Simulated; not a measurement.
**GaN: shifting one sublattice**

The task, for GaN: map the energy as every Ga atom is pushed off its site.

Program: an electronic-structure code. Level of theory: DFT r2SCAN, scalar-relativistic, plane waves, PAW. These are calculated values, not measurements.

## (1) The starting structure

The structure is cubic, space group F-43m (No. 216). Conventional cell: a = 4.507 Å, b = 4.507 Å, c = 4.507 Å, α = 90.00°, β = 90.00°, γ = 90.00°. Around Ga (site symmetry -43m) lie 4 N at 1.95 Å. N (site symmetry -43m) has 4 Ga at 1.95 Å as nearest neighbours.

Coordinates:

```cif
data_structure
_symmetry_space_group_name_H-M 'F-43m'
_symmetry_Int_Tables_number 216
_cell_length_a 4.5070
_cell_length_b 4.5070
_cell_length_c 4.5070
_cell_angle_alpha 90.000
_cell_angle_beta 90.000
_cell_angle_gamma 90.000
_cell_volume 91.55
loop_
_atom_site_label
_atom_site_type_symbol
_atom_site_symmetry_multiplicity
_atom_site_Wyckoff_symbol
_atom_site_fract_x
_atom_site_fract_y
_atom_site_fract_z
_atom_site_occupancy
Ga1 Ga 4 a 0.00000 0.00000 0.00000 1
N1 N 4 c 0.25000 0.25000 0.25000 1
```

It goes back to an entry of the Materials Project.

No relaxation comes first: the listed cell is the starting point.

## (2) Zero of the scan

input.yaml

```yaml
crystal:
  lattice:
    - [0.0, 2.2535006075, 2.2535006075]
    - [2.2535006075, 0.0, 2.2535006075]
    - [2.2535006075, 2.2535006075, 0.0]
  atoms:
    - { symbol: Ga, position: [0.0, 0.0, 0.0] }
    - { symbol: "N", position: [0.75, 0.75, 0.75] }
basis:
  ecutwfc: 500
kpoints:
  mp_grid: { grid: [10, 10, 10] }
hamiltonian:
  xc: r2scan
scf:
  occupations: { method: gaussian, width: 0.2 }
output:
  forces: true
  stress: true
  eigenvalues: true
```

The run is started by

```bash
$ dft run input.yaml --threads 1 --pin off --max-ram 2560MiB --backend cpu --events-out ev --progress --plain --runs-dir out
```

## (3) Setting up shifting one sublattice

Every Ga atom is moved by x along the Cartesian unit vector (-0.577, -0.577, -0.577); the cell and all other atoms stay fixed. Forces below are components along that vector, summed over the moved atoms.

## (4) At x = -0.300 Å

Edit input.yaml of step 2 so:

```diff
@@ -6,3 +6,3 @@
   atoms:
-    - { symbol: Ga, position: [0.0, 0.0, 0.0] }
+    - { symbol: Ga, position: [0.0384302272, 0.0384302272, 0.0384302272] }
     - { symbol: "N", position: [0.75, 0.75, 0.75] }
```

## (5) At x = 0.225 Å

Edit input.yaml of step 4 so:

```diff
@@ -6,3 +6,3 @@
   atoms:
-    - { symbol: Ga, position: [0.0384302272, 0.0384302272, 0.0384302272] }
+    - { symbol: Ga, position: [-0.0288226704, -0.0288226704, -0.0288226704] }
     - { symbol: "N", position: [0.75, 0.75, 0.75] }
```

## (6) Point x = -0.150 Å

Edit input.yaml of step 5 so:

```diff
@@ -6,3 +6,3 @@
   atoms:
-    - { symbol: Ga, position: [-0.0288226704, -0.0288226704, -0.0288226704] }
+    - { symbol: Ga, position: [0.0192151136, 0.0192151136, 0.0192151136] }
     - { symbol: "N", position: [0.75, 0.75, 0.75] }
```

## (7) At x = 0.075 Å

Edit input.yaml of step 6 so:

```diff
@@ -6,3 +6,3 @@
   atoms:
-    - { symbol: Ga, position: [0.0192151136, 0.0192151136, 0.0192151136] }
+    - { symbol: Ga, position: [-0.0096075568, -0.0096075568, -0.0096075568] }
     - { symbol: "N", position: [0.75, 0.75, 0.75] }
```

## (8) At x = 0.300 Å

Edit input.yaml of step 7 so:

```diff
@@ -6,3 +6,3 @@
   atoms:
-    - { symbol: Ga, position: [-0.0096075568, -0.0096075568, -0.0096075568] }
+    - { symbol: Ga, position: [-0.0384302272, -0.0384302272, -0.0384302272] }
     - { symbol: "N", position: [0.75, 0.75, 0.75] }
```

## (9) Point x = -0.225 Å

Edit input.yaml of step 8 so:

```diff
@@ -6,3 +6,3 @@
   atoms:
-    - { symbol: Ga, position: [-0.0384302272, -0.0384302272, -0.0384302272] }
+    - { symbol: Ga, position: [0.0288226704, 0.0288226704, 0.0288226704] }
     - { symbol: "N", position: [0.75, 0.75, 0.75] }
```

## (10) Point x = 0.150 Å

Edit input.yaml of step 9 so:

```diff
@@ -6,3 +6,3 @@
   atoms:
-    - { symbol: Ga, position: [0.0288226704, 0.0288226704, 0.0288226704] }
+    - { symbol: Ga, position: [-0.0192151136, -0.0192151136, -0.0192151136] }
     - { symbol: "N", position: [0.75, 0.75, 0.75] }
```

## (11) Point x = -0.075 Å

Edit input.yaml of step 10 so:

```diff
@@ -6,3 +6,3 @@
   atoms:
-    - { symbol: Ga, position: [-0.0192151136, -0.0192151136, -0.0192151136] }
+    - { symbol: Ga, position: [0.0096075568, 0.0096075568, 0.0096075568] }
     - { symbol: "N", position: [0.75, 0.75, 0.75] }
```

## (12) Point x = 0.263 Å

Edit input.yaml of step 11 so:

```diff
@@ -6,3 +6,3 @@
   atoms:
-    - { symbol: Ga, position: [0.0096075568, 0.0096075568, 0.0096075568] }
+    - { symbol: Ga, position: [-0.0336264488, -0.0336264488, -0.0336264488] }
     - { symbol: "N", position: [0.75, 0.75, 0.75] }
```

(Steps that only read results are left out.)

Before running it: what results should come out?

As calculated:

| quantity | value |
| --- | --- |
| force constant along x, over ±0.075 Å | 12.75 eV/Å² |

What this shows: The settings of these runs were drawn from a wide range and may not be converged. Near the site the force constant is 12.75 eV/Å². No sampled point lies below the undisturbed cell. The well is lopsided: x = 0.300 Å costs 941 meV against 336 meV on the other side, and the dearer side brings atoms closer together. The gap on the mesh stays between 1.81 and 2.13 eV.

Timing: 10 of the runs behind this (r2SCAN single point; inputs of 2 atoms) needed 2.3 to 4.7 s of wall time each (median 4.6 s), on one thread of Intel Xeon Platinum 8488C (Sapphire Rapids). The hosts were shared with other jobs. The program was a development build.
